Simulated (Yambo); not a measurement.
BeSe:

```
CELL_PARAMETERS angstrom
0.00000 2.53500 2.53500
2.53500 0.00000 2.53500
2.53500 2.53500 0.00000
ATOMIC_POSITIONS crystal
Se 0.75000 0.75000 0.75000
Be 0.00000 0.00000 0.00000
```

Base run:

| Quantity | Value |
| --- | --- |
| Program | Yambo 5.3.0 |
| Functional | PBEsol |
| Potentials or basis | PseudoDojo 0.4.1 SR PBEsol standard |
| Cutoff | 1197 eV |
| Density cutoff | 4789 eV |
| k mesh | 18 × 18 × 18 |
| Occupations | fixed |
| Spin | no spin polarisation |

Its results: band gap on the k mesh, mean-field level 2.39 eV, indirect (least direct gap 4.55 eV).

Task: The run is repeated on the same cell with these changes: functional from PBEsol to PBE; potentials or basis from PseudoDojo 0.4.1 SR PBEsol standard to PseudoDojo 0.4.1 SR PBE standard. What comes out?

Result: Band gap on the k mesh, mean-field level 2.54 eV, indirect (least direct gap 4.70 eV).

Caveats: the LDA kernel is used on GGA states, which is inconsistent by a few percent.

A k mesh can miss the band edges.

Time and hardware: of two timed runs behind this (inputs of 2 atoms), the shorter took 35 s of wall time and the longer 81 s, on one thread of Arm Neoverse V1 or Intel Xeon at 2.5 GHz (Skylake/Cascade Lake). The hosts were shared with other jobs. The ground-state runs before Yambo's aren't counted.
